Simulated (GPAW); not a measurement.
Write an ASE script for GPAW 26.7.0 that does the following.

```yaml
Task: single point
Functional: PBE
Potentials_or_basis: GPAW PAW data sets (gpaw-data 1.2.1)
Cutoff: 600 eV
Basis: pw
k_mesh: 9 × 9 × 9
Occupations: gaussian, width 0.016 eV
Spin: collinear spin, ferromagnetic start
Starting_moments: "[1.0, 1.0] μB"
Maxiter: 150
```

The structure of TiNi lies in POSCAR:

```
TiNi
1.0
    2.9880661300      0.0000000000      0.0000000000
    0.0000000000      2.9880661300      0.0000000000
    0.0000000000      0.0000000000      2.9880661300
Ni Ti
1 1
Direct
    0.0000000000      0.0000000000      0.0000000000
    0.5000000000      0.5000000000      0.5000000000
```

The cell comes from a database or a generator and needn't be the stable form of this composition.

One way to write it, as run:

run.py

```python
from ase.dft.bandgap import bandgap
from ase.io import read, write
from ase.units import GPa
from gpaw import GPAW, PW

atoms = read('POSCAR')
atoms.set_initial_magnetic_moments([1.0, 1.0])

calc = GPAW(mode=PW(600),
            xc='PBE',
            kpts={'size': (9, 9, 9), 'gamma': True},
            occupations={'name': 'methfessel-paxton', 'order': 0, 'width': 0.016},
            nbands=27,
            convergence={'density': 1e-05, 'energy': 1e-05},
            maxiter=150,
            txt='gpaw.txt')
atoms.calc = calc
energy = atoms.get_potential_energy()
forces = atoms.get_forces()
stress = atoms.get_stress()
calc.write('gs.gpw')
write('result.traj', atoms)
print(f'Energy: {energy:.6f} eV')
print('Forces (eV/A):')
print(forces.round(4))
print('Stress (GPa):', (stress / GPa).round(3))
print('Moments:', calc.get_magnetic_moments().round(3))
print('Fermi level:', round(calc.get_fermi_level(), 4), 'eV')
print(f'Gap: {bandgap(calc)[0]:.4f} eV, direct: {bandgap(calc, direct=True)[0]:.4f} eV')
```

Potentials or basis: GPAW PAW data sets (gpaw-data 1.2.1), pw.

The run is started by

```bash
$ OMP_NUM_THREADS=1 python run.py
```

Results of the run:

```yaml
Pressure: 4.1 GPa
Band_gap_on_the_k_mesh: none (metal or under the smearing width)
Net_moment: 0.35 μB per cell
Site_moments: Ni +0.15; Ti +0.13 μB
```

Caveat: the stock nickel data set gives pressures a few GPa off other programs.

Wall time 53 s on 1 thread of Arm Neoverse V1 (shared host), peak memory 0.17 GiB.
